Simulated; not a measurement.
**Bi: one input, then a changed one**

The geometry is COD entry 9011614, unchecked; take it as a test cell. The listed cell was then made from it by scaling, straining or moving an atom.

First run: DFT, PBE, PAW with the program's default frozen-core files, scalar-relativistic.

Command: `dft run input.yaml --threads 1 --pin off --max-ram 2048MiB --backend cpu --events-out ev --progress --plain --runs-dir out` The run took 20 s on 1 thread of Arm Neoverse V1 (shared host), peak memory 0.57 GiB.

```yaml
crystal:
  lattice:
    - [4.5390002997, 0.0, 0.0]
    - [-2.2695001499, 3.9308895674, 0.0]
    - [0.0, 0.0, 11.829]
  atoms:
    - { symbol: Bi, position: [0.3773958992, 0.6666666667, 0.25] }
    - { symbol: Bi, position: [0.6666666667, 0.3333333333, 0.75] }
kpoints:
  mp_grid: { grid: [9, 9, 3] }
scf:
  occupations: { method: fermi_dirac, width: 0.03 }
hamiltonian:
  xc: pbe
  pseudopotentials: { kind: paw }
output:
  forces: true
  stress: true
  eigenvalues: true
  efg: { contact_densities: true }
```

Result: converged; pressure -3.27 GPa; no gap on the k mesh; 7 SCF iterations.

Spin–orbit coupling is left out, though it moves levels of the heavy atoms by tenths of an eV or more.

The input is then changed:

```diff
@@ -8,5 +8,5 @@
     - { symbol: Bi, position: [0.6666666667, 0.3333333333, 0.75] }
 kpoints:
-  mp_grid: { grid: [9, 9, 3] }
+  mp_grid: { grid: [6, 6, 2] }
 scf:
   occupations: { method: fermi_dirac, width: 0.03 }
@@ -19,3 +19,9 @@
   eigenvalues: true
   efg: { contact_densities: true }
+  write_density: true
+  write_potential: true
+  elf: true
+  volumetric_format: npy
+basis:
+  xc_grid: 3
```

Task: What does the second run give?

Result: It converged; energy at zero smearing +24.7 meV/atom from the first run; pressure -3.20 GPa; largest force 0.004 eV/Å; no gap on the k mesh; 8 SCF iterations.
